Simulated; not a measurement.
Input and command of a calculation (plane waves; scalar-relativistic PAW potentials unless the input names others):

```yaml
crystal:
  lattice:
    - [-2.8746584943, 2.8746584943, 5.6793041789]
    - [2.8746584943, -2.8746584943, 5.6793041789]
    - [2.8746584943, 2.8746584943, -5.6793041789]
  atoms:
    - { symbol: Zn, position: [0.0, 0.0, 0.0] }
    - { symbol: Zn, position: [0.75, 0.25, 0.5] }
    - { symbol: Ge, position: [0.5, 0.5, 0.0] }
    - { symbol: Ge, position: [0.25, 0.75, 0.5] }
    - { symbol: As, position: [0.375, 0.3751402854, 0.5001402854] }
    - { symbol: As, position: [0.6248597146, 0.125, 0.9998597146] }
    - { symbol: As, position: [0.875, 0.8748597146, 0.4998597146] }
    - { symbol: As, position: [0.1251402854, 0.625, 0.0001402854] }
basis:
  ecutwfc: 420
kpoints:
  mp_grid: { grid: [10, 10, 10] }
hamiltonian:
  xc: pbe
  hubbard: { sites: [{ species: As, l: f, u_eff: 4.0 }] }
scf:
  occupations: { method: gaussian, width: 0.01 }
  max_iter: 50
output:
  forces: true
  eigenvalues: true
  stress: true
```

```bash
dft run input.yaml --threads 1 --pin off --max-ram 2560MiB --backend cpu --events-out ev --progress --plain --runs-dir out
```

Problem. What is wrong with this input?

Solution. The program refuses it, because of a U on a shell that isn't there (hamiltonian.hubbard: not typed → {"sites": [{"species": "As", "l": "f", "u_eff": 4.0}]}). Without that key it is accepted.

Abridged log:
```
Error: inconsistent input (hamiltonian.hubbard.sites[].l, hamiltonian.hubbard.sites[].shell): the file of As doesn't list 4f, and it can't be added: PBE doesn't bind the shell 4f of the free atom, whose level lies at +1.10 eV. Type an atom or ion with it (hamiltonian.pseudopotentials.projection_atoms), take another file or name another shell
```